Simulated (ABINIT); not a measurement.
Crystal: YSb.

```xyz
2
Lattice="0.0000 3.0950 3.0950 3.0950 0.0000 3.0950 3.0950 3.0950 0.0000" Properties=species:S:1:pos:R:3 pbc="T T T"
Sb    0.0000    0.0000    0.0000
Y     3.0950    3.0950    3.0950
```

Base run:

| Property | Result |
| --- | --- |
| Program | ABINIT 10.8.3 (patched build) |
| Functional | PBEsol |
| Potentials or basis | PseudoDojo NC SR PBEsol v0.4.1 standard |
| Cutoff | 1088 eV |
| k mesh | 6 × 6 × 6 |
| Occupations | fermi-dirac, width 0.05 eV |
| Spin | no spin polarisation |

Its results: pressure -2.2 GPa.

**Question.** The run is repeated on the same cell with these changes: cutoff from 1088 eV to 980 eV; k mesh from 6 × 6 × 6 to 6 × 6 × 6, with 4 shifts. What comes out?

**Answer.** Pressure -2.9 GPa.

Not every run made on this cell is shown here.

Timing: of two timed runs behind this (inputs of 2 atoms), the shorter took 30 s of wall time and the longer 3.4 min, on one thread of Arm Neoverse V2 or Intel Xeon 6975P-C (Granite Rapids). The hosts were shared with other jobs.
